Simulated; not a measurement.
**Settings compared: NbPS**

Run with:

```bash
dft run input.yaml --threads 1 --pin off --max-ram 2560MiB --backend cpu --events-out ev --progress --plain --runs-dir out
```

The input file (plane waves):

```yaml
crystal:
  lattice:
    - [0.0, 0.0, 4.749492]
    - [3.455821, 0.0, 0.0]
    - [1.72791, 5.97079, -2.374746]
  atoms:
    - { symbol: Nb, position: [0.6232, 0.8768, 0.2464] }
    - { symbol: Nb, position: [0.3768, 0.1232, 0.7536] }
    - { symbol: P, position: [0.235, 0.5, 0.0] }
    - { symbol: P, position: [0.765, 0.5, 0.0] }
    - { symbol: S, position: [0.212, 0.788, 0.424] }
    - { symbol: S, position: [0.788, 0.212, 0.576] }
  symmetry: { tolerance: 0.0003 }
kpoints:
  mp_grid: { grid: [5, 5, 5], shift: [0, 0, 0] }
magnetization:
  spin_polarized: false
scf:
  occupations: { method: gaussian, width: 0.0267 }
hamiltonian:
  pseudopotentials: { kind: paw }
  xc: r2scan
basis:
  ecutwfc: 500
output:
  forces: true
  stress: true
  eigenvalues: true
relax:
  max_steps: 40
  cell: {}
```

Origin of the cell: a database entry, scaled a little.

Output of this run (shortened):

```
SCF iter   1: F=—  HF=-12462.956560 eV  Δρ=1.19e-2  dr2=1.77e-1  dr2_τ=7.82e-2
SCF iter   2: F=—  HF=-12463.018659 eV  Δρ=5.47e-3  dr2=1.66e-2  dr2_τ=4.64e-3  defer=26
SCF iter   3: F=—  HF=-12463.025304 eV  Δρ=2.25e-3  dr2=2.28e-3  dr2_τ=1.64e-4  defer=26
SCF iter   4: F=—  HF=-12463.027035 eV  Δρ=2.69e-4  dr2=4.88e-5  dr2_τ=4.72e-6  defer=26
SCF iter   5: F=—  HF=-12463.027079 eV  Δρ=4.99e-5  dr2=2.71e-6  dr2_τ=1.64e-7  defer=26
SCF iter   6: F=—  HF=-12463.027080 eV  Δρ=1.04e-5  dr2=1.45e-7  dr2_τ=1.53e-8  defer=26
SCF iter   7: F=-12463.027080 eV  HF=-12463.027080 eV  Δρ=2.13e-6  dr2=8.77e-9  dr2_τ=6.20e-10
relax step   1: F+E_penalty+E_count = -12463.027080 eV  Δ(F+E_penalty+E_count) = +0.000e0 eV  max|allowed force component| = 2.479e-1 eV/Å  Δτ_max = 0.0000 Å  P = -0.631 GPa  Ω = 98.001 Å³  ( […]
relax step   2: F+E_penalty+E_count = -12463.005390 eV  Δ(F+E_penalty+E_count) = +2.169e-2 eV  max|allowed force component| = 6.435e-1 eV/Å  Δτ_max = 0.0617 Å  P = -0.029 GPa  Ω = 98.723 Å³ […]
relax step   3: F+E_penalty+E_count = -12463.044077 eV  Δ(F+E_penalty+E_count) = -1.700e-2 eV  max|allowed force component| = 8.986e-2 eV/Å  Δτ_max = 0.0244 Å  P = -0.232 GPa  Ω = 98.179 Å³ […]
relax step   4: F+E_penalty+E_count = -12463.044601 eV  Δ(F+E_penalty+E_count) = -5.236e-4 eV  max|allowed force component| = 5.321e-2 eV/Å  Δτ_max = 0.0026 Å  P = +0.019 GPa  Ω = 98.022 Å³ […]
relax step   5: F+E_penalty+E_count = -12463.044768 eV  Δ(F+E_penalty+E_count) = -1.676e-4 eV  max|allowed force component| = 5.363e-3 eV/Å  Δτ_max = 0.0024 Å  P = +0.004 GPa  Ω = 98.033 Å³ […]
relax step   6: F+E_penalty+E_count = -12463.044786 eV  Δ(F+E_penalty+E_count) = -1.718e-5 eV  max|allowed force component| = 5.502e-3 eV/Å  Δτ_max = 0.0000 Å  P = +0.004 GPa  Ω = 98.033 Å³  stress off target by 4.81e-2 GPa […]
SCF 6 converged in 5 iterations: F = -12463.044786 eV  dr2 = 3.35e-11
basis re-selected at this cell: Δ(F+E_penalty+E_count) = -1.718e-5 eV, ΔP = -0.000 GPa vs the last step (what re-selecting the basis moved, of the pressure what is left beyond the Pulay corre […]
SCF converged after 5 iterations
Free energy (F): -12463.044786 eV
Harris-Foulkes:  -12463.044786 eV  (|F-HF|=2.91e-11)
Internal energy: -12463.044354 eV  (E = F + TS)
E sigma→0 (E₀):  -12463.044570 eV
Entropy (-TS):   -0.000432 eV (-0.072 meV/atom)
Fermi energy:    13.365286 eV
--- Per-component energies (eV) ---
  E_band       = -192.608213
  E_kinetic    = 1146.220465
  E_local      = -2135.609107  (includes V_loc(G=0)·N_el)
  E_nonlocal   = 358.535823
  E_hartree    = 715.908961
  E_xc         = -643.680218
  E_vxc        = -797.031889  (∫ρ·V_xc dr)
  E_paw        = -8549.821967  (= ΣΔE_a)
  E_vpaw       = -240.260372  (= ΣTr[D̂ρ^β])
  E_aug_tail   = 0.000011  (compensation charges beyond the density's cutoff)
  E_vtau       = 43.718841  (kinetic-family band-sum trace: ∫τ·v_τ [+ j·A + Jᵃ·Aᵃ] dr)
  E_ewald      = -3353.812242
  E_core_change = -0.786079  (= ΣΔE_core)
  E_smearing   = -0.000432  (= −TS)
  Σ components = -12463.044786   (vs F -12463.044786, Δ=0.00e0)
--- Forces (eV/Å), atoms counted from 1 ---
  atom   1  Nb     0.000000    -0.000878     0.000000
  atom   2  Nb    -0.000000     0.000878    -0.000000
  atom   3  P      0.000000     0.000000     0.005502
  atom   4  P     -0.000000     0.000000    -0.005502
  atom   5  S     -0.000000     0.001434    -0.000000
  atom   6  S      0.000000    -0.001434     0.000000
  max |Σ_I F_I| component: 8.67e-19 eV/Å
--- Stress (GPa, compression-positive) ---
       -0.005979       0.000000       0.000000
        0.000000      -0.030695      -0.000000
        0.000000      -0.000000       0.048085
  P = ⅓ Tr σ = 0.0038 GPa (0.038 kbar)
--- Relaxed structure (5 steps of the walk, 4 accepted, 1 SCFs on fresh bases) ---
  F+E_penalty+E_count = -12463.044786 eV   max|allowed force component| = 5.502e-3 eV/Å   (the final SCF, on the basis selected at the relaxed cell)
  cell:  # Å, volume = 98.0333 Å³
    - [0.0, 0.0, 4.710241]
    - [3.492901, 1.462e-7, 0.0]
    - [1.746450, 5.958598, -2.355121]
  atoms:
    - { symbol: Nb, position: [0.622473, 0.877527, 0.244947] }
    - { symbol: Nb, position: [0.377527, 0.122473, 0.755053] }
    - { symbol: P, position: [0.237377, 0.500000, 0.0] }
    - { symbol: P, position: [0.762623, 0.500000, 0.0] }
    - { symbol: S, position: [0.213669, 0.786331, 0.427337] }
    - { symbol: S, position: [0.786331, 0.213669, 0.572663] }
```

The same input was run again with these changes:

1. `hamiltonian.xc` r2scan → pbe; `basis.xc_grid` default → 1
2. `hamiltonian.hubbard` default → { sites: [{ species: Nb, l: d, u_eff: 3.0 }], double_counting: amf }; `hamiltonian.xc` r2scan → lda; `kpoints.mp_grid.grid` [5, 5, 5] → [4, 4, 4]
3. `scf.occupations.method` gaussian → fermi_dirac; `scf.occupations.width` 0.0267 → 0.05
4. `basis.xc_grid` default → 3; `relax.f_tol` default → 0.005; `relax.max_displacement` default → 0.5; `basis.ecutwfc` 500 → "800 eV"

```tsv
run	end	SCF iterations	volume (Å³/atom)	max force component (eV/Å)	moment (μB)	ΔE(σ→0) (meV/atom)
base	converged	36	16.34	0.006	–	0
1	converged	49	16.39	0.001	–	–
2	converged	33	15.63	0.009	–	–
3	converged	42	16.34	0.002	–	0.38
4	converged	40	16.34	0.002	–	-1.66
```

Energies are compared only where functional, datasets, charge and starting cell are the same.

Not properties of the system: run 2 (too coarse or loose: `kpoints.mp_grid.grid` = [4, 4, 4]).

Caveats of the base run: no moments, though an odd count or open d shells may carry them; the k mesh is coarse if the cell is a metal; the relaxation held the start's symmetry, so the end may be a saddle point.

The base run took 2.7 min on 1 thread of Arm Neoverse N1 (shared host), peak memory 0.62 GiB, from the program's own first density.
